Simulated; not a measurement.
# Nuclear-site quantities of ScRu as the cell is scaled

```
Sc Ru
1.0
     3.19853    0.00000    0.00000
     0.00000    3.19853    0.00000
     0.00000    0.00000    3.19853
Sc Ru
1 1
Direct
  0.50000 0.50000 0.50000
  0.00000 0.00000 0.00000
```

Atom numbers follow the list: Sc1, Ru2.

The cell is the one relaxed in the Materials Project (mp-30867), not relaxed further here; entries there can be hypothetical.

Spin polarisation is left out, and whether a magnetic state lies lower isn't shown here.

The calculation used an electronic-structure code, DFT, LDA, all-electron PAW with datasets made for the crystal, scalar-relativistic.

Sampling and basis: a Γ-centred 10×10×10 k mesh, Fermi–Dirac smearing of 0.08 eV, cutoff 260 eV (chosen by the program for this cell), no spin polarisation.

The contact density is the mean electron density over the nuclear volume; its changes set Mössbauer isomer shifts. Changes below are taken from the unscaled cell, where it is 48284.5 e/Å³ at Sc1, 716500 e/Å³ at Ru2.

```
V/V(cell)  P (GPa)  Δρ(0) Sc1 (e/Å³)  Δρ(0) Ru2 (e/Å³)
   0.9500     -1.5                 ?                 ?
   1.0000     -8.9              0.00              0.00
   1.0500    -14.6                 ?             -3.05
```

What belongs in the row "1.0500", column "Δρ(0) Sc1 (e/Å³)"?

-0.44.

Give the missing entry: row "0.9500", column "Δρ(0) Ru2 (e/Å³)".

3.16.

Give the missing entry: row "0.9500", column "Δρ(0) Sc1 (e/Å³)".

0.48.

The datasets are made afresh for each cell, so very small changes are uncertain.

Cost: 3 timed runs behind this (inputs of 2 atoms) took 7 to 12 s of wall time each, on one thread (processor not recorded). The program was a development build.
